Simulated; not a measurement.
# Te2Pt (Moncheite) (P-3m1): a series of runs, part 2 of 2

Earlier steps stand in the parts before.

### 4 Single point, PBE

input.yaml

```yaml
crystal:
  lattice:
    - [4.01, 0.0, 0.0]
    - [-2.005, 3.4727618692, 0.0]
    - [0.0, 0.0, 5.201]
  atoms:
    - { symbol: Pt, position: [0.0, 0.0, 0.0] }
    - { symbol: Te, position: [0.6666666667, 0.3333333333, 0.75] }
    - { symbol: Te, position: [0.3333333333, 0.6666666667, 0.25] }
hamiltonian:
  xc: pbe
  pseudopotentials: { kind: paw }
kpoints:
  mp_grid: { grid: [8, 8, 5] }
scf:
  occupations: { method: gaussian, width: 0.013 }
output:
  forces: true
  stress: true
  eigenvalues: true
```

Started as:

```bash
> dft run input.yaml --threads 2 --pin off --max-ram 5632MiB --backend cpu --events-out ev --progress --plain --runs-dir out
```

Wall time 1.1 s (2 threads of Intel Xeon 6975P-C (Granite Rapids), shared host); peak memory 0.45 GiB.

Results (log left out):

```yaml
Free_energy: -26483.9447 eV
Pressure: 8.7 GPa
Largest_force: 0.974 eV/Å
Band_gap_on_the_k_mesh: none (metal or under the smearing width)
```

Forces in eV/Å, atoms in the order of the input:
```
Pt   0.000  0.000  0.000
Te   0.000  0.000 -0.974
Te   0.000  0.000  0.974
```

Stress tensor (GPa, compression positive):
```
9.25 0.00 0.00
0.00 9.25 0.00
0.00 0.00 7.67
```

Levels at points of the mesh, in eV from the Fermi level:
| k point | band 22 | band 23 | band 24 | band 25 | band 26 | band 27 | band 28 | band 29 |
| --- | --- | --- | --- | --- | --- | --- | --- | --- |
| (0.00, 0.00, 0.00) | -2.89 | -0.72 | -0.72 | 1.03 | 1.03 | 1.22 | 2.57 | 4.26 |
| (0.00, -0.50, 0.00) | -3.83 | -3.72 | -3.63 | -3.07 | 0.10 | 2.48 | 3.57 | 5.18 |

The run has no spin-orbit coupling, so splittings on Pt, Te are missing.

### 5 Single point, PBE

input.yaml, as its differences from that of step 4:

```diff
@@ -15,3 +15,3 @@
 scf:
-  occupations: { method: gaussian, width: 0.013 }
+  occupations: { method: gaussian, width: 0.014 }
 output:
```

Potentials or basis: built-in PAW.

Started as:

```bash
> dft run input.yaml --threads 2 --pin off --max-ram 5632MiB --backend cpu --events-out ev --progress --plain --runs-dir out
```

Log:

```text
Warning: RAYON_NUM_THREADS=2 ignored (pool sized by the plan → 2); use --threads N
Engine: dft, x86_64-unknown-linux-gnu
Pseudopotentials: kind: paw
Pseudopotential: Pt, paw, valence charge 18, recommended cutoff 420 eV (normal), Pt.paw
Pseudopotential: Te, paw, valence charge 16, recommended cutoff 420 eV (normal), Te.paw
Functional definition: PBE
  parameter kappa = 0.804
  parameter beta = 0.06672455060314922
  exchange = pbe_x(kappa = kappa, mu = beta*pi^2/3)
  correlation = pbe_c(beta = beta)
Crystal: 3 atoms, lattice volume = 72.428 Å³
Basis set: ecut = 420 eV, 1409 PW (Γ), exchange–correlation on 54×54×72 points (8 copies of the dense FFT grid, shifted against one another)
Bands: 30, of which v1, the nominal top of the filled ones, is band 25 counted from 1 (24 counted from 0)
Symmetry: 12 space group operations
Space group: P-3m1 (ITA 164), of the structure as read, at distance tolerance 4.2e-5 Å
k-points: 40 of 320
Non-local potential: Pt, projectors of the file, l = 0: 3, l = 1: 2, l = 2: 2, l = 3: 1
Non-local potential: Te, projectors of the file, l = 0: 2, l = 1: 2, l = 2: 2, l = 3: 2
PAW form: soft (Blöchl's): semilocal exchange-correlation on the pseudo side does not see the compensation charge
[... 20 lines left out ...]
Entropy (-TS):   -0.000178 eV (-0.059 meV/atom)
Fermi energy:    14.263493 eV
--- Per-component energies (eV) ---
  E_band       = -688.794070
  E_kinetic    = 1004.284434
  E_local      = -4539.476423  (includes V_loc(G=0)·N_el)
  E_nonlocal   = -421.430953
  E_hartree    = 2416.179966
  E_xc         = -513.082762
  E_vxc        = -514.836945  (∫ρ·V_xc dr)
  E_paw        = -18779.447187  (= ΣΔE_a)
  E_vpaw       = -1049.692428  (= ΣTr[D̂ρ^β])
  E_aug_tail   = -0.000137  (compensation charges beyond the density's cutoff)
  E_ewald      = -5650.971506
  E_smearing   = -0.000178  (= −TS)
  E_closure    = 0.000000  (closes the sum)
  Σ components = -26483.944747   (vs F -26483.944747, Δ=0.00e0)
--- Forces (eV/Å), atoms counted from 1 ---
  atom   1  Pt     0.00000000     0.00000000     0.00000000
  atom   2  Te    -0.00000000    -0.00000000    -0.97400607
  atom   3  Te     0.00000000     0.00000000     0.97400607
  max |Σ_I F_I| component: 2.22e-16 eV/Å
--- Stress (GPa, compression-positive) ---
        9.249599      -0.000000      -0.000000
       -0.000000       9.249599       0.000000
       -0.000000       0.000000       7.667370
  P = ⅓ Tr σ = 8.7222 GPa (87.222 kbar)
--- Band table (eV; the first three rows and the last of 40) ---
  k-point 0: bands = ["-85.2117", "-39.4992", "-39.4992", "-39.3716", "-23.5247", "-23.5247", "-23.5109", "-23.5073", "-23.5073", "-23.5071", "-23.5067", "-23.5067", "-23.4974", "-23.4974", "-0.1939", "3.3684", "7.1976", "8.0176", "8.0176", "10.0966", "10.0966", "11.3716", "13.5400", "13.5400", "15.2923", "15.2923", "15.4820", "16.8333", "18.5263", "19.9918"]
  k-point 1: bands = ["-85.2117", "-39.4992", "-39.4992", "-39.3716", "-23.5231", "-23.5231", "-23.5105", "-23.5089", "-23.5089", "-23.5074", "-23.5070", "-23.5070", "-23.4972", "-23.4972", "-0.0225", "2.7967", "7.9251", "8.0439", "8.0439", "10.0842", "10.0842", "11.4309", "13.3027", "13.3027", "14.5918", "15.6687", "15.6687", "17.1130", "19.1340", "19.7428"]
  k-point 2: bands = ["-85.2117", "-39.4992", "-39.4992", "-39.3716", "-23.5189", "-23.5189", "-23.5128", "-23.5128", "-23.5096", "-23.5082", "-23.5077", "-23.5077", "-23.4968", "-23.4968", "0.3972", "1.9031", "8.0875", "8.0875", "9.0914", "10.0660", "10.0660", "11.6749", "13.0011", "13.0011", "13.1121", "16.2900", "16.2900", "17.9333", "19.2319", "19.2319"]
  k-point 39: bands = ["-85.2116", "-39.5021", "-39.5012", "-39.3713", "-23.5194", "-23.5184", "-23.5168", "-23.5103", "-23.5073", "-23.5061", "-23.5048", "-23.5001", "-23.4993", "-23.4983", "2.1294", "2.2612", "7.3218", "7.9110", "8.3499", "9.4954", "9.9260", "10.3113", "10.4713", "11.2990", "11.5974", "15.8877", "16.4865", "19.2880", "20.3838", "21.2057"]
```

It took 1.1 s on 2 threads of Intel Xeon 6975P-C (Granite Rapids), shared host; peak memory 0.45 GiB.

What came out:

```yaml
Free_energy: -26483.9447 eV
Pressure: 8.7 GPa
Largest_force: 0.974 eV/Å
Band_gap_on_the_k_mesh: none (metal or under the smearing width)
```

Forces on the atoms (eV/Å):
```
Pt   0.000  0.000  0.000
Te   0.000  0.000 -0.974
Te   0.000  0.000  0.974
```

Stress tensor (GPa, compression positive):
```
9.25 0.00 0.00
0.00 9.25 0.00
0.00 0.00 7.67
```

Levels at points of the mesh, in eV from the Fermi level:
| k point | band 22 | band 23 | band 24 | band 25 | band 26 | band 27 | band 28 | band 29 |
| --- | --- | --- | --- | --- | --- | --- | --- | --- |
| (0.00, 0.00, 0.00) | -2.89 | -0.72 | -0.72 | 1.03 | 1.03 | 1.22 | 2.57 | 4.26 |
| (0.00, -0.50, 0.00) | -3.83 | -3.72 | -3.63 | -3.07 | 0.10 | 2.48 | 3.57 | 5.18 |

Spin-orbit coupling is left out, which matters for the levels of Pt, Te.

### 6 Summary

```tsv
task	level	cell	smearing	gap on the mesh (eV)	pressure (GPa)	relaxed volume (Å³/atom)	largest force (eV/Å)
relaxation of cell and atoms	PBE+D3(BJ)	relaxed	fermi-dirac 0.05 eV	-	0.0	24.19	-
relaxation of cell and atoms	PBE+D4	relaxed	fermi-dirac 0.05 eV	none	0.0	24.18	0.01
single point	PBE	as given	gaussian 0.013 eV	none	8.7	-	0.97
single point	PBE	as given	gaussian 0.014 eV	none	8.7	-	0.97
```

Alike in all rows: potentials or basis built-in PAW; no spin polarisation; k mesh 8 × 8 × 5; cutoff (eV) 420.

Caveats: the plane-wave basis is chosen anew once the cell has moved, so the energies of steps on either side of that aren't comparable (some runs); pairwise dispersion overbinds metals, which lowers pressure and volume (some runs).

Absolute energies hang on the potentials; compare differences alone.
